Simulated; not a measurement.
MnPd:

```
CELL_PARAMETERS angstrom
2.87700 0.00000 0.00000
0.00000 2.87700 0.00000
0.00000 0.00000 3.58500
ATOMIC_POSITIONS crystal
Pd 0.50000 0.50000 0.50000
Mn 0.00000 0.00000 0.00000
```

| Property | Result |
| --- | --- |
| Program | unnamed code |
| Task | relaxation of cell and atoms |
| Functional | HSE06 |
| Potentials or basis | built-in PAW |
| Cutoff | 420 eV (not typed: the program's choice for these potentials) |
| k mesh | 5 × 5 × 4 |
| Occupations | fermi-dirac, width 0.05 eV |
| Spin | collinear spin, ferromagnetic start |
| Starting moments | [0.0, 4.0] μB |

At the start: volume 14.84 Å³/atom.

Q: How do energy, volume and symmetry change on relaxing?

A: It ends after 8 steps and the volume is 15.57 Å³/atom (+5.0 %); space group P4/mmm (No. 123, to 0.05 Å); moment 4.77 μB per cell.

The path:
```csv
step,energy change (eV),largest force (eV/Å),volume (Å³)
1,0.0000,0.0000,29.67
2,-0.0964,0.0000,31.66
3,-0.1041,0.0000,31.41
4,-0.1054,0.0000,31.17
5,-0.1054,0.0000,31.16
6,-0.1073,0.0000,31.16
7,-0.1073,0.0000,31.14
8,-0.1073,0.0000,31.14
```

Final structure:
```
Pd Mn
1.0
     3.03319    0.00000    0.00000
     0.00000    3.03319    0.00000
     0.00000    0.00000    3.38499
Pd Mn
1 1
Cartesian
  1.5166 1.5166 1.6925
  0.0000 0.0000 0.0000
```

Caveat: the k mesh is coarse (spacing up to 0.44 Å⁻¹), so the values aren't converged, least of all with exact exchange; the magnetic or orbital state may not be the lowest; the plane-wave basis is chosen anew once the cell has moved, so the energies of steps on either side of that aren't comparable; the PAW data sets come from PBE, with cores solved anew for the run's functional, which leaves a small shift of forces and pressure.

The HSE06 cell relaxation behind this (2 atoms in its input) took 6.3 min (wall time) on one NVIDIA H100 GPU, with 2 threads of AMD EPYC 7R13 (Zen 3). The host was shared, and the program was a development build.
